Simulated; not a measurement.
Stationary points along a deformation path in RbNbO3

Level of theory: DFT PBE, scalar-relativistic, plane waves, PAW. Cutoff 420 eV, Γ-centred 8×8×8 k-points, Gaussian smearing of 0.05 eV. No spin polarisation. Energies are free energies at this smearing, counted from the undisturbed cell; pressure is positive in compression.

The starting cell (as given, not relaxed at this level; it stands at 5.9 GPa):

```
Rb Nb O
1.0
     3.99152    0.00000    0.00000
     0.00000    2.91115    2.93197
     0.00000   -2.91115    2.93197
Rb Nb O
1 1 3
Direct
  0.00000 0.00000 0.00000
  0.50000 0.52060 0.52060
  0.00000 0.46440 0.46440
  0.50000 0.49060 0.96320
  0.50000 0.96320 0.49060
```

At fixed volume and fractional coordinates, lengths along (0.000, 0.000, 1.000) are scaled against those across it; ρ is that ratio over its starting value. V = 13.628 Å³/atom. Δσ is the stress along the axis less the mean stress across it (compression positive).

```csv
ρ,ΔE (meV/atom),Δσ (GPa),space group
0.850,157.5,32.73,Amm2
0.920,45.6,17.35,Amm2
1.000,0.0,1.96,Amm2
1.100,37.4,-15.95,Amm2
1.200,158.7,-33.47,Amm2
```

Task: How does the stress give the slope of the energy, and where is the energy stationary?

Result: Along the path d ln(length) is 2/3 d ln ρ on the axis and −1/3 d ln ρ across it, so dE/d ln ρ = −(2/3) V Δσ: the energy falls with ρ where Δσ is positive. Δσ vanishes or changes sign between ρ = 1.000 and 1.100, a minimum (near 1.01 by linear interpolation). Pairs of stationary points between two samples would go unseen, and could change a minimum read from distant neighbours into a maximum.

Task: Integrate that slope from ρ = 1 to 1.200 by the trapezoid rule.

Result: With V/N in Å³ and 1 eV/Å³ = 160.2 GPa the slopes at ρ = 1.000, 1.100, 1.200 are -111, 904, 1898 meV/atom per unit of ln ρ. The steps add 37.8 + 121.9 = 159.7 meV/atom, against 158.7 from the energies; the trapezoid rule misses the curvature of the slope within each step.

Forces appear on the atoms along this scan, and letting them relax would lower the energy and soften the response.

Timing: 5 of the runs behind this (PBE single point; inputs of 5 atoms) needed 9.1 to 9.4 s of wall time each (median 9.2 s), on one thread (processor not recorded). The program was a development build.
